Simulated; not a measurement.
Wanted: the native input for a run.

- Task: relaxation of cell and atoms
- Functional: HSE06
- Potentials or basis: built-in PAW
- Cutoff: 420 eV (not typed: the program's choice for these potentials)
- k mesh: 6 × 6 × 6
- Occupations: fermi-dirac, width 0.05 eV
- Spin: no spin polarisation

The system is MoS2.

```xyz
3
Lattice="1.5800 0.9122 6.1500 -1.5800 0.9122 6.1500 0.0000 -1.8244 6.1500" Properties=species:S:1:pos:R:3 pbc="T T T"
Mo    0.0000    0.0000    0.0000
S     0.0000    0.0000    7.6936
S     0.0000    0.0000    4.6125
```

Measurements of this composition are mostly on another form, of space group No. 194.

These files were run (other wordings do the same):

input

```
crystal:
  lattice:
    - [1.58, 0.9122134253, 6.15]
    - [-1.58, 0.9122134253, 6.15]
    - [0.0, -1.8244268506, 6.15]
  atoms:
    - { symbol: Mo, position: [0.0, 0.0, 0.0] }
    - { symbol: S, position: [0.417, 0.417, 0.417] }
    - { symbol: S, position: [0.25, 0.25, 0.25] }
hamiltonian:
  xc: hse06
  pseudopotentials: { kind: paw }
kpoints:
  mp_grid: { grid: [6, 6, 6] }
scf:
  occupations: { method: fermi_dirac, width: 0.05 }
output:
  forces: true
  stress: true
  eigenvalues: true
relax:
  f_tol: 0.01
  max_steps: 40
  cell: { stress_tol: 0.05 }
```

It gave:

```json
{"Relaxed volume": "20.74 Å³/atom", "Relaxed cell": "a = 7.464 Å, b = 7.464 Å, c = 7.464 Å, α = 24.37°, β = 24.37°, γ = 24.37°", "Space group after relaxing (to 0.05 Å)": "R3m (No. 160)", "Energy gained by relaxing": "13.4 meV/atom", "Ionic steps": "13", "Pressure after relaxing": "0.0 GPa", "Band gap on the k mesh": "2.02 eV, indirect (least direct gap 2.23 eV)"}
```

Caveat: the volume moved by over 15 %; the plane-wave basis is chosen anew once the cell has moved, so the energies of steps on either side of that aren't comparable; the PAW data sets come from PBE, with cores solved anew for the run's functional, which leaves a small shift of forces and pressure.

Run time: 4.8 min on 1 × NVIDIA H100 80GB HBM3 with 2 threads of AMD EPYC 7R13 Processor (Zen 3), on a shared host, peak memory 3.4 GiB.
